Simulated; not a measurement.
**Calculated electrostatic potentials at the B nuclei for NaBH4**

Cell: a Materials Project structure (computed, not necessarily an observed phase), atoms as given.

Space group P-43m (No. 215); a = 6.0719 Å.

```
site  Wyckoff  site symmetry       x       y       z
 Na1       1a           -43m  0.0000  0.0000  0.0000
 Na2       3c          -42.m  0.0000  0.5000  0.5000
  B5       1b           -43m  0.5000  0.5000  0.5000
  B6       3d          -42.m  0.0000  0.5000  0.0000
  H9       4e            .3m  0.3833  0.3833  0.6167
 H13      12i            ..m  0.6164  0.1164  0.8836
```

One atom of each set is listed.

Method: Kohn–Sham DFT, PBE, plane waves and PAW, scalar-relativistic, 420 eV cutoff, Γ-centred 5×5×5 k-points, Fermi–Dirac smearing 0.02 eV.

The potential at a nucleus is that of all electrons and the other nuclei. A higher potential binds the core electrons more strongly, so differences between sites of one element are the initial-state part of core-level shifts.

(1) Rank the B sites by the potential at the nucleus, lowest first, and give each against the lowest.
A. B6: 4 H at 1.22 Å
B. B5: 4 H at 1.23 Å

## Answers

(1) A (0.00 V), B (0.26 V).

Cost: the run behind this (24 atoms in its input) took 18 s on one thread of Arm Neoverse V1. Command: `dft run input.yaml --threads 1 --pin off --max-ram 2560MiB --backend cpu --events-out ev --progress --plain --runs-dir out`. The host was shared, so the time is rough. The program was a development build.
